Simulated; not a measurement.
Eu on a Ca site in CaWO4: two starts of the same cell

All numbers are calculated (PBE, collinear spin, no spin-orbit coupling; PAW set soft_2, 420 eV, k-mesh 2×2×2 shifted by half a step), not measured.

The host crystal:

```
Ca W O
1.0
    -2.65198    2.65198    5.76025
     2.65198   -2.65198    5.76025
     2.65198    2.65198   -5.76025
Ca W O
2 2 8
Direct
  0.25000 0.75000 0.50000
  0.50000 0.50000 0.00000
  0.75000 0.25000 0.50000
  0.00000 0.00000 0.00000
  0.15727 0.76552 0.09312
  0.67240 0.06414 0.90688
  0.59273 0.48448 0.40688
  0.07760 0.18586 0.59312
  0.51552 0.92240 0.10826
  0.81414 0.40727 0.89174
  0.23448 0.32760 0.39174
  0.93586 0.84273 0.60826
```

The dopant sits at (0.250, 0.750, 0.500) in fractions of that cell, in a supercell of 24 atoms (matrix rows [[0,0,-1],[-1,-1,-1],[-1,1,0]]). It takes 1 of 4 such atoms, so the crystal is heavily doped. The two runs start Eu with different moments and its neighbours at different distances; then the atoms relax.

```csv
start,starting moment on Eu (μB),final moment along the start's (μB),moment of the cell (μB),"4f electrons (Löwdin, with covalent weight)",nearest neighbours (Å),gap on the mesh (eV),carrier in a band of the host
first (2.47 to 2.51 Å to the neighbours),7,6.56,7.00,6.8,8 O at 2.50 to 2.53,0.40,no
second (2.40 to 2.43 Å to the neighbours),6,6.56,7.00,6.8,8 O at 2.50 to 2.53,0.40,no
```

Question: Which start ends lower?

Answer: Neither: both end within 0.01 eV.

Caveats: 4f shell without a U, which puts 4f levels too near the Fermi level; open f or d shells may hold a state above the lowest; the supercell is small; the atoms kept the symmetry of the start, so a distorted state could lie lower.

Run times: 7 of the runs behind this took 1.6 s to 4.5 min of wall time each (median 38 s), on 8 threads of Arm Neoverse V2. For example: PBE single point (24 atoms), 1.6 s; PBE cell relaxation (12 atoms), 20 s; PBE relaxation (3 runs, 24 atoms), 38 to 41 s each; PBE phonon run, 4.5 min. The times give a sense of scale, and aren't a controlled comparison. The machines were shared with other jobs. The program was a development build.
